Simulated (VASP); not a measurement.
Crystal: WCl6.

```
CELL_PARAMETERS angstrom
3.04400 1.75745 5.56000
-3.04400 1.75745 5.56000
0.00000 -3.51491 5.56000
ATOMIC_POSITIONS crystal
W 0.00000 0.00000 0.00000
Cl 0.37500 0.08000 0.78500
Cl 0.78500 0.37500 0.08000
Cl 0.08000 0.78500 0.37500
Cl 0.62500 0.92000 0.21500
Cl 0.21500 0.62500 0.92000
Cl 0.92000 0.21500 0.62500
```

| Property | Result |
| --- | --- |
| Program | VASP 6.6.1 |
| Task | relaxation of cell and atoms |
| Functional | PBE |
| Dispersion | D3(BJ) |
| Potentials or basis | VASP PAW PBE potentials, release 64 (W_sv, Cl) |
| Cutoff | 600 eV |
| k mesh | 5 × 5 × 5 |
| Occupations | fermi-dirac, width 0.05 eV |
| Spin | no spin polarisation |

At the start: pressure 5.9 GPa; volume 25.50 Å³/atom.

**Question.** How do energy, volume and symmetry change on relaxing?

**Answer.** Over 17 steps the energy falls by 45.9 meV/atom and the volume is 25.83 Å³/atom (+1.3 %); space group R-3 (No. 148, to 0.05 Å).

Step by step:
```
step  energy change (eV)  largest force (eV/Å)  pressure (GPa)  volume (Å³)
   1              0.0000                1.5330            5.86       178.47
   2              0.3513                1.7050           -6.93       203.63
   3             -0.2845                0.2355           -0.46       187.70
   4             -0.2849                0.2335           -0.29       187.39
   5             -0.2849                0.2360           -0.19       187.21
   6             -0.3053                0.1307           -0.10       186.64
   7             -0.3109                0.0622           -0.01       186.14
   8             -0.3109                0.0607           -0.01       186.12
   9             -0.3122                0.0299           -0.18       186.02
  10             -0.3128                0.0869           -0.52       185.84
  11             -0.3129                0.0642           -0.42       185.89
  12             -0.3133                0.0628           -0.41       185.75
  13             -0.3145                0.0583           -0.38       185.33
  14             -0.3165                0.0493           -0.32       184.50
  15             -0.3195                0.0310           -0.18       182.83
  16             -0.3205                0.0108            0.13       179.51
  17             -0.3210                0.0089            0.01       180.78
```

Final structure:
```
W Cl
1.0
     3.05948    1.76639    5.57537
    -3.05948    1.76639    5.57537
     0.00000   -3.53279    5.57537
W Cl
1 6
Direct
  0.00000 0.00000 0.00000
  0.38506 0.08216 0.77091
  0.77091 0.38506 0.08216
  0.08216 0.77091 0.38506
  0.61494 0.91784 0.22909
  0.22909 0.61494 0.91784
  0.91784 0.22909 0.61494
```

Time and hardware: the PBE+D3(BJ) cell relaxation behind this (7 atoms in its input) took 25 min of wall time on one MPI rank of Intel Xeon Platinum 8488C (Sapphire Rapids). The command was `mpirun -np 1 vasp_std > vasp.out`. The host was shared with other jobs.
